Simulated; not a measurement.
The system is Ir.

```
CELL_PARAMETERS angstrom
0.00000 1.91560 1.91560
1.91560 0.00000 1.91560
1.91560 1.91560 0.00000
ATOMIC_POSITIONS crystal
Ir 0.00000 0.00000 0.00000
```

Base run:

| Item | Value |
| --- | --- |
| Program | unnamed code |
| Functional | BLYP |
| Potentials or basis | built-in PAW |
| Cutoff | 420 eV (not typed: the program's choice for these potentials) |
| k mesh | 12 × 12 × 12 |
| Occupations | fermi-dirac, width 0.05 eV |
| Spin | no spin polarisation |

Its results: band gap on the k mesh none (metal or under the smearing width); pressure 28.8 GPa.

**Question.** The run is repeated on the same cell with these changes: functional from BLYP to PBE; occupations from fermi-dirac, width 0.05 eV to gaussian, width 0.012 eV. What comes out?

**Answer.** Band gap on the k mesh none (metal or under the smearing width); pressure 11.1 GPa.

Caveats: the pressure on the cell as given is tens of GPa (some runs); spin-orbit coupling is left out, which moves the levels of the heavy elements (some runs); the PAW data sets come from PBE, with cores solved anew for the run's functional, which leaves a small shift of forces and pressure (some runs).

Wall-clock times: PBE single point, 0.57 s; BLYP band structure, 1.1 s. They ran on 2 threads of Arm Neoverse V1. Launch command: `dft run input.yaml --threads 2 --pin off --max-ram 5632MiB --backend cpu --events-out ev --progress --plain --runs-dir out`. This isn't a like-for-like benchmark. The hosts were shared with other jobs. The program was a development build.
